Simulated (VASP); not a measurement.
# Be2C (Fm-3m) in VASP: notebook

Be2C is run at these levels: PBE+D3(BJ); tasks: single point, relaxation of cell and atoms.

Program: VASP 6.6.1. These are calculated values, not measurements. Logs are shortened: lines on timing, memory, paths and dates and some standing lists are left out, and cuts for length are marked.

### Step 1. The cell of the first run

It takes space group Fm-3m (No. 225, cubic). Conventional cell: a = 4.274 Å, b = 4.274 Å, c = 4.274 Å, α = 90.00°, β = 90.00°, γ = 90.00°. Be (site symmetry -43m) has 4 C at 1.85 Å and 6 Be at 2.14 Å within 2.5 Å. Within 2.5 Å of C (site symmetry m-3m) lie 8 Be at 1.85 Å.

### Step 2. Single point, PBE+D3(BJ)

Contents of INCAR:

```
  PREC = Accurate
  ENCUT = 600
  EDIFF = 1E-6
  ISMEAR = 0
  SIGMA = 0.02
  LREAL = F
  LASPH = T
  NELM = 120
  ALGO = Normal
  ISIF = 2
  LWAVE = F
  LCHARG = F
  GGA = PE
  IVDW = 12
  NBANDS = 11
  GGA_COMPAT = F
```

Contents of KPOINTS:

```
Automatic mesh
0
Gamma
  10 10 10
```

Contents of POSCAR:

```
Be2C
1.0
    0.0000000000      2.1372136445      2.1372136445
    2.1372136445      0.0000000000      2.1372136445
    2.1372136445      2.1372136445      0.0000000000
Be C
2 1
Direct
    0.2500000000      0.2500000000      0.2500000000
    0.7500000000      0.7500000000      0.7500000000
    0.0000000000      0.0000000000      0.0000000000
```

Potentials or basis: VASP PAW PBE potentials, release 64 (Be, C).

Launch:

```console
> cat potpaw_PBE.64/Be/POTCAR potpaw_PBE.64/C/POTCAR > POTCAR
> mpirun -np 1 vasp_std > vasp.out
```

OUTCAR:

```text
PREC = Accurate
   ENCUT = 600
   EDIFF = 1E-6
   ISMEAR = 0
   LREAL = F
   LASPH = T
   NELM = 120
   ISIF = 2
   GGA = PE
   IVDW = 12
 IVDW          = 12

 ion  position               nearest neighbor table
   1  0.250  0.250  0.250-   3 1.85   3 1.85   3 1.85   3 1.85   2 2.14   2 2.14   2 2.14   2 2.14
                             2 2.14   2 2.14
   2  0.750  0.750  0.750-   3 1.85   3 1.85   3 1.85   3 1.85   1 2.14   1 2.14   1 2.14   1 2.14
                             1 2.14   1 2.14
   3  0.000  0.000  0.000-   2 1.85   2 1.85   2 1.85   1 1.85   2 1.85   1 1.85   1 1.85   1 1.85

  LATTYP: Found a face centered cubic cell.
 ALAT       =     4.2744272890

  Lattice vectors:

 A1 = (   0.0000000000,   2.1372136445,   2.1372136445)
 A2 = (   2.1372136445,   0.0000000000,   2.1372136445)
 A3 = (   2.1372136445,   2.1372136445,   0.0000000000)

Analysis of symmetry for initial positions (statically):
=====================================================================
 Subroutine PRICEL returns:
 Original cell was already a primitive cell.

 Routine SETGRP: Setting up the symmetry group for a
 face centered cubic supercell.

 Subroutine GETGRP returns: Found 48 space group operations
 (whereof 48 operations were pure point group operations)
 out of a pool of 48 trial point group operations.

The static configuration has the point symmetry O_h .

Analysis of symmetry for dynamics (positions and initial velocities):
=====================================================================
 Subroutine PRICEL returns:
 Original cell was already a primitive cell.

 Routine SETGRP: Setting up the symmetry group for a
 face centered cubic supercell.

 Subroutine GETGRP returns: Found 48 space group operations
 (whereof 48 operations were pure point group operations)
 out of a pool of 48 trial point group operations.

The dynamic configuration has the point symmetry O_h .

 Subroutine INISYM returns: Found 48 space group operations
 (whereof 48 operations are pure point group operations),
 and found     1 'primitive' translations

----------------------------------------------------------------------------------------

                                     Primitive cell

  volume of cell :      19.5242

  direct lattice vectors                    reciprocal lattice vectors
     0.000000000  2.137213645  2.137213645    -0.233949470  0.233949470  0.233949470
     2.137213645  0.000000000  2.137213645     0.233949470 -0.233949470  0.233949470
     2.137213645  2.137213645  0.000000000     0.233949470  0.233949470 -0.233949470

  length of vectors
     3.022476522  3.022476522  3.022476522     0.405212369  0.405212369  0.405212369

  position of ions in fractional coordinates (direct lattice)
     0.250000000  0.250000000  0.250000000
     0.750000000  0.750000000  0.750000000
     0.000000000  0.000000000  0.000000000

  ion indices of the primitive-cell ions
   primitive index   ion index
                 1           1
                 2           2
                 3           3

----------------------------------------------------------------------------------------

 KPOINTS: Automatic mesh

Automatic generation of k-mesh.
 Grid dimensions read from file:
 generate k-points for:   10   10   10

 Generating k-lattice:

  Cartesian coordinates                     Fractional coordinates (reciprocal lattice)
    -0.023394947  0.023394947  0.023394947     0.100000000  0.000000000  0.000000000
     0.023394947 -0.023394947  0.023394947     0.000000000  0.100000000  0.000000000
     0.023394947  0.023394947 -0.023394947     0.000000000  0.000000000  0.100000000

  Length of vectors
     0.040521237  0.040521237  0.040521237

  Shift w.r.t. Gamma in fractional coordinates (k-lattice)
     0.000000000  0.000000000  0.000000000

 Subroutine IBZKPT returns following result:
 ===========================================

 Found     47 irreducible k-points:

 Following reciprocal coordinates:
            Coordinates               Weight
  0.000000  0.000000  0.000000      1.000000
  0.100000  0.000000  0.000000      8.000000
  0.200000  0.000000  0.000000      8.000000
  0.300000  0.000000  0.000000      8.000000
  0.400000  0.000000  0.000000      8.000000
  0.500000  0.000000  0.000000      4.000000
[... 16 lines left out ...]
  0.300000  0.300000  0.000000      6.000000
  0.400000  0.300000  0.000000     24.000000
 [... further k-points ...]
   k-points           NKPTS =     47   k-points in BZ     NKDIM =     47   number of bands    NBANDS=     11
   number of dos      NEDOS =    301   number of ions     NIONS =      3
   total plane-waves  NPLWV =  13824
   dimension x,y,z NGX =    24 NGY =   24 NGZ =   24
   dimension x,y,z NGXF=    48 NGYF=   48 NGZF=   48
   ions per type =               2   1
   NGX,Y,Z   is equivalent  to a cutoff of  13.20, 13.20, 13.20 a.u.
   NGXF,Y,Z  is equivalent  to a cutoff of  26.40, 26.40, 26.40 a.u.
 SYSTEM =  unknown system
   PREC   = accura    normal or accurate (medium, high low for compatibility)
   ISTART =      0    job   : 0-new  1-cont  2-samecut
   ICHARG =      2    charge: 1-file 2-atom 10-const
   ISPIN  =      1    spin polarized calculation?
   LNONCOLLINEAR =      F non collinear calculations
   LSORBIT =      F    spin-orbit coupling
   LASPH  =      T    aspherical Exc in radial PAW
   ENCUT  =  600.0 eV  44.10 Ry    6.64 a.u.   6.04  6.04  6.04*2*pi/ulx,y,z
   NELM   =    120;   NELMIN=  2; NELMDL= -5     # of ELM steps
   EDIFF  = 0.1E-05   stopping-criterion for ELM
   LREAL  =      F    real-space projection
   EDIFFG = 0.1E-04   stopping-criterion for IOM
   NSW    =      0    number of steps for IOM
   IBRION =     -1    ionic relax: 0-MD 1-quasi-New 2-CG
   NFREE  =      0    steps in history (QN), initial steepest desc. (CG)
   ISIF   =      2    stress and relaxation
   ISYM   =      2    0-nonsym 1-usesym 2-fastsym
   POTIM  = 0.5000    time-step for ionic-motion
   TEBEG  =    0.0;   TEEND  =   0.0 temperature during run
   PSTRESS=    0.0 pullay stress
   NELECT =       8.0000    total number of electrons
   NUPDOWN=      -1.0000    fix difference up-down
   EMIN   =  10.00;   EMAX   =-10.00  energy-range for DOS
   EFERMI =   0.00;   METHOD = LEGACY
   ISMEAR =     0;   SIGMA  =   0.02  broadening in eV -4-tet -1-fermi 0-gaus
   EFERMI_NEDOS =   21; number of points for ismear=-14 and -15
   IALGO  =     38    algorithm
   IMIX   =      4    mixing-type and parameters
     AMIX     =   0.40;   BMIX     =  1.00
     AMIX_MAG =   1.60;   BMIX_MAG =  1.00
  volume/ion in A,a.u.               =       6.51        43.92
  Fermi-wavevector in a.u.,A,eV,Ry     =   1.215944  2.297801 20.116482  1.478520
  Thomas-Fermi vector in A             =   2.351314
   LORBIT       =      0    0 simple, 1 ext, 2 COOP (PROOUT), +10 PAW based schemes
   GGA     = PE    functional components
   LHFCALC =     F    Hartree Fock is set to
   AEXX    =    0.0000 exact exchange contribution
   IVDW    =    12    specifies the selected vdW correction
   LEPSILON=     F    determine dielectric tensor
   LRPA    =     F    only Hartree local field effects (RPA)
 non-spin polarized calculation
 Gauss-broadening in eV      SIGMA  =   0.02
  energy-cutoff  :      600.00
  volume of cell :       19.52
 maximum number of plane-waves:       666
   NGX = 13   NGY = 13   NGZ = 13

 number of electron       7.9999999 magnetization

 Free energy of the ion-electron system (eV)
  ---------------------------------------------------
  ext. energy  EPLUGINS =         0.00000000
  ---------------------------------------------------
  free energy    TOTEN  =       -17.43653160 eV

  energy without entropy =      -17.43653160  energy(sigma->0) =      -17.43653160

 E-fermi :   8.2229     XC(G=0): -11.5886

 val. band max:        8.1051536249   @ k =   0.0000   0.0000   0.0000
 cond. band min:       9.2789130669   @ k =   0.5000   0.5000   0.0000
 fundamental gap:      1.1737594420
 Fermi energy:         8.2229289431

 k-point     1 :       0.0000    0.0000    0.0000
  band No.  band energies     occupation
      1      -7.2167      2.00000
      2       8.1052      2.00000
      3       8.1052      2.00000
      4       8.1052      2.00000
      5      12.3051      0.00000
      6      12.3051      0.00000
      7      12.3051      0.00000
      8      15.2832      0.00000
      9      21.5746      0.00000
     10      21.5746      0.00000
     11      21.5746      0.00000

 k-point     2 :       0.1000    0.0000    0.0000
  band No.  band energies     occupation
      1      -7.0536      2.00000
      2       6.7467      2.00000
      3       7.7887      2.00000
      4       7.7887      2.00000
      5      12.7656      0.00000
      6      12.7656      0.00000
      7      13.1927      0.00000
      8      15.6304      0.00000
      9      20.4765      0.00000
     10      20.4765      0.00000
     11      21.9979      0.00000

 k-point     3 :       0.2000    0.0000    0.0000
  band No.  band energies     occupation
      1      -6.5701      2.00000
      2       4.3584      2.00000
      3       7.1827      2.00000
      4       7.1827      2.00000
      5      13.5289      0.00000
      6      13.5289      0.00000
      7      14.2173      0.00000
      8      16.5318      0.00000
      9      19.5345      0.00000
     10      19.5345      0.00000
     11      23.1666      0.00000
[... 267 lines left out ...]
 k-point    23 :       0.3000    0.3000    0.0000
  band No.  band energies     occupation
      1      -5.3585      2.00000
      2       3.9516      2.00000
      3       4.2982      2.00000
      4       4.2982      2.00000
      5      11.2197      0.00000
      6      13.4432      0.00000
      7      17.9595      0.00000
      8      17.9595      0.00000
      9      21.5710      0.00000
     10      25.9636      0.00000
     11      25.9636      0.00000

 k-point    24 :       0.4000    0.3000    0.0000
  band No.  band energies     occupation
      1      -4.6767      2.00000
      2       2.5000      2.00000
      3       3.8157      2.00000
      4       3.9483      2.00000
      5      10.8840      0.00000
      6      14.0841      0.00000
      7      18.6628      0.00000
      8      18.8546      0.00000
      9      22.5039      0.00000
     10      25.5024      0.00000
     11      26.2674      0.00000

 [... further k-points ...]

------------------------ aborting loop because EDIFF is reached ----------------------------------------

 Edisp (eV)   -0.97351

 E8    (eV) :    -0.3249

  FORCE on cell =-STRESS in cart. coord.  units (eV):
  Direction    XX          YY          ZZ          XY          YZ          ZX
  --------------------------------------------------------------------------------------
  -------------------------------------------------------------------------------------
  Total       0.03433     0.03433     0.03433     0.00000     0.00000     0.00000
  in kB       2.81682     2.81682     2.81682     0.00000     0.00000     0.00000
  external pressure =        2.82 kB  Pullay stress =        0.00 kB

 VOLUME and BASIS-vectors are now :
 -----------------------------------------------------------------------------
  energy-cutoff  :      600.00
  volume of cell :       19.52
      direct lattice vectors                 reciprocal lattice vectors
     0.000000000  2.137213645  2.137213645    -0.233949470  0.233949470  0.233949470
     2.137213645  0.000000000  2.137213645     0.233949470 -0.233949470  0.233949470
     2.137213645  2.137213645  0.000000000     0.233949470  0.233949470 -0.233949470

 POSITION                                       TOTAL-FORCE (eV/Angst)
 -----------------------------------------------------------------------------------
      1.06861      1.06861      1.06861        -0.000000      0.000000      0.000000
      3.20582      3.20582      3.20582         0.000000     -0.000000     -0.000000
      0.00000      0.00000      0.00000        -0.000000     -0.000000     -0.000000
 -----------------------------------------------------------------------------------
    total drift:                               -0.000000     -0.000000      0.000000

  FREE ENERGIE OF THE ION-ELECTRON SYSTEM (eV)
  ---------------------------------------------------
  free  energy   TOTEN  =       -18.4100444333 eV

  energy  without entropy=      -18.4100444333  energy(sigma->0) =      -18.41004443
```

Wall time 9.6 s (1 thread of AMD EPYC 7R13 (Zen 3), shared host); peak memory 0.12 GiB.

Results:

```
Free energy                : -18.4100 eV
Pressure                   : 0.3 GPa
Band gap on the k mesh     : 1.17 eV, indirect (least direct gap 4.20 eV)
Dispersion energy per atom : -0.325 eV
```

Levels at points of the mesh, in eV from the valence-band top:
```csv
k point,band 2,band 3,band 4,band 5,band 6,band 7
"(0.00, 0.00, 0.00)",0.00,0.00,0.00,4.20,4.20,4.20
"(0.50, 0.00, 0.00)",-8.97,-1.89,-1.89,5.08,5.08,7.42
"(0.50, 0.50, 0.00)",-6.91,-4.89,-4.89,1.17,5.99,13.66
```

### Step 3. Relaxation of cell and atoms, PBE+D3(BJ)

This run uses another cell than the first one, of 6.77 Å³/atom, 1.040 times its volume.

Contents of INCAR:

```
PREC = Accurate ; ENCUT = 600
EDIFF = 1E-7 ; ISMEAR = 0
SIGMA = 0.02 ; LREAL = False
LASPH = True ; NELM = 120
ALGO = Normal ; ISIF = 3
LWAVE = False ; LCHARG = False
GGA = PE ; IVDW = 12
IBRION = 2 ; NSW = 80
EDIFFG = -0.005 ; GGA_COMPAT = False
NELMIN = 4
```

Contents of KPOINTS:

```
regular mesh
0
Gamma
  10 10 10
```

Contents of POSCAR:

```
Be2C
1.0
    0.0000000000      2.1650000000      2.1650000000
    2.1650000000      0.0000000000      2.1650000000
    2.1650000000      2.1650000000      0.0000000000
Be C
2 1
Direct
    0.2500000000      0.2500000000      0.2500000000
    0.7500000000      0.7500000000      0.7500000000
    0.0000000000      0.0000000000      0.0000000000
```

Potentials or basis: VASP PAW PBE potentials, release 64 (Be, C).

Launch:

```console
> cat potpaw_PBE.64/Be/POTCAR potpaw_PBE.64/C/POTCAR > POTCAR
> mpirun -np 1 vasp_std > vasp.out
```

Run time: 20 s. Hardware: 1 thread of AMD EPYC 7R13 (Zen 3), shared host; peak memory 0.12 GiB.

The run converged. Its results:

```
Free energy                            : -18.4109 eV
Relaxed volume                         : 6.52 Å³/atom
Relaxed cell                           : a = 3.024 Å, b = 3.024 Å, c = 3.024 Å, α = 60.00°, β = 60.00°, γ = 60.00°
Space group after relaxing (to 0.05 Å) : Fm-3m (No. 225)
Energy gained by relaxing              : 6.0 meV/atom
Ionic steps                            : 3
Pressure after relaxing                : 0.0 GPa
Band gap on the k mesh                 : 1.17 eV, indirect (least direct gap 4.20 eV)
Dispersion energy per atom             : -0.324 eV
```

The path:
```csv
step,energy change (eV),largest force (eV/Å),pressure (GPa),volume (Å³)
1,0.0000,0.0000,-7.48,20.30
2,-0.0171,0.0000,1.85,19.38
3,-0.0180,0.0000,0.02,19.55
```

Final structure:
```
Be C
1.0
     0.00000    2.13801    2.13801
     2.13801    0.00000    2.13801
     2.13801    2.13801    0.00000
Be C
2 1
Direct
  0.25000 0.25000 0.25000
  0.75000 0.75000 0.75000
  0.00000 0.00000 0.00000
```

Levels at points of the mesh, in eV from the valence-band top:
```csv
k point,band 1,band 2,band 3,band 4,band 5,band 6,band 7,band 8
"(0.00, 0.00, 0.00)",-15.31,0.00,0.00,0.00,4.20,4.20,4.20,7.17
"(0.50, 0.00, 0.00)",-12.36,-8.96,-1.89,-1.89,5.08,5.08,7.41,10.05
"(0.50, 0.50, 0.00)",-11.61,-6.91,-4.88,-4.88,1.17,5.98,13.65,13.65
```

A k mesh can miss the band edges. As with any semilocal functional, this PBE gap is likely too small.
